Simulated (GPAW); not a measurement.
Input of a GPAW 26.7.0 run:

Contents of run.py:

```python
from ase import Atoms
from ase.dft.bandgap import bandgap
from ase.io import write
from ase.units import GPa
from gpaw import GPAW, PW, setup_paths

setup_paths.insert(0, '.')

atoms = Atoms(['Au', 'Ti'],
              cell=[[2.9864759274, 0.0, 0.0],
                    [-1.4932379637, 2.5863640209, 0.0],
                    [0.0, 0.0, 4.554018]],
              scaled_positions=[[0.3333333333, 0.6666666667, 0.5],
                                [0.0, 0.0, 0.0]],
              pbc=True)

calc = GPAW(mode=PW(600),
            xc='PBEsol',
            kpts={'size': (10, 10, 6), 'gamma': True},
            occupations={'name': 'fermi-dirac', 'width': 0.05},
            nbands=24,
            convergence={'density': 1e-05, 'energy': 1e-05},
            maxiter=150,
            txt='gpaw.txt')
atoms.calc = calc
energy = atoms.get_potential_energy()
forces = atoms.get_forces()
stress = atoms.get_stress()
calc.write('gs.gpw')
write('result.traj', atoms)
print(f'Energy: {energy:.6f} eV')
print('Forces (eV/A):')
print(forces.round(4))
print('Stress (GPa):', (stress / GPa).round(3))
print('Fermi level:', round(calc.get_fermi_level(), 4), 'eV')
print(f'Gap: {bandgap(calc)[0]:.4f} eV, direct: {bandgap(calc, direct=True)[0]:.4f} eV')

path = atoms.cell.bandpath('GMKGALHA,LM,KH', npoints=60, eps=1e-4)
bs_calc = calc.fixed_density(kpts=path, symmetry='off', nbands=35,
                             convergence={'bands': 'CBM+6.0', 'eigenstates': 1e-6}, txt='bands.txt')
bs = bs_calc.band_structure()
bs.write('bs.json')
print(f'Gap on the path: {bandgap(bs_calc)[0]:.4f} eV')
```

Potentials or basis: PAW data sets generated in the run's folder for this functional, pw.

Launch:

```bash
$ gpaw-setup -f PBEsol Au Ti
$ OMP_NUM_THREADS=1 python run.py
```

Task: What does it give for the pressure?

Result: -6.6 GPa.

Task: Estimate the band gap along the path.

Result: None (metal or under the smearing width).

Stress tensor (GPa, compression positive):
```
-6.46  0.00  0.00
 0.00 -6.46  0.00
 0.00  0.00 -6.91
```

Caveat: with these Cu and Au data sets, volumes or pressures lay over 1.5 % or 2 GPa off other programs in two to four cells of ten; spin-orbit coupling is left out, which moves the levels of the heavy elements.

Run time: the PBEsol band structure behind this (2 atoms in its input) needed 52 s of wall time on one thread of Arm Neoverse V2. The host was shared with other jobs.
